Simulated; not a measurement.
Bulk crystal (AlCu) after relaxation:

Space group C2/m (No. 12). a = 11.944 Å, b = 4.059 Å, c = 6.832 Å, α = 90.00°, β = 124.76°, γ = 90.00°
```tsv
atom	site	symmetry	x	y	z
Al	2d	2/m	0.0000	0.5000	0.5000
Al	4i	m	0.1552	0.0000	0.8508
Al	4i	m	0.3777	0.0000	0.7613
Cu	2a	2/m	0.0000	0.0000	0.0000
Cu	4i	m	0.7581	0.5000	0.2770
Cu	4i	m	0.1095	0.0000	0.4464
```

Miller indices refer to the conventional cell of C2/m (No. 12), a = 11.944 Å, b = 4.059 Å, c = 6.832 Å, α = 90.00°, β = 124.76°, γ = 90.00°.

Consider the (001) slab of 9 planes, 5.6 Å thick with 15 Å of vacuum as cut; outer planes Cu (top) and Cu (bottom), all atoms relaxed.

Computed with DFT PBEsol, scalar-relativistic, plane waves, PAW. Settings: cutoff 420 eV, Γ-centred mesh 9×6×1 on the computed 11-atom cell, Gaussian smearing of 0.10 eV; no spin polarisation. The cell repeats along c with a dipole correction in the vacuum.

The slab isn't stoichiometric (Al5Cu6), so its surface energy depends on the chemical potentials; it is given with the excess atoms taken from the element's standard state, a limit at which the compound may itself be unstable, so the figure can be too low. The slab's middle planes relax by over 3 % too, so it holds no bulk-like region. Relaxation also shears the slab as a whole, so part of the moves and of the energy gained belongs to the bulk, not to the surface.

Task: Give the surface energy with the excess atoms taken from the elements.

Result: 1.82 J/m².

Task: Predict the work function.

Result: 4.55 eV.

Task: The top two planes lie 0.837 Å apart in the bulk. How does relaxation change this?

Result: The spacing becomes 0.403 Å (-51.8 %).

Time and hardware: 6 of the runs behind this took 0.42 s to 26 min of wall time each (median 3.7 min), on 1 to 4 threads of Intel Xeon at 2.5 GHz (Skylake/Cascade Lake), where recorded. Of these: PBEsol single point (2 runs, 10 to 11 atoms), 3.7 to 3.8 min each on one thread; PBEsol cell relaxation (10 atoms), 16 min on one thread; PBEsol relaxation (11 atoms), 26 min on one thread. This isn't a like-for-like benchmark. Some hosts were shared, and the program was a development build.
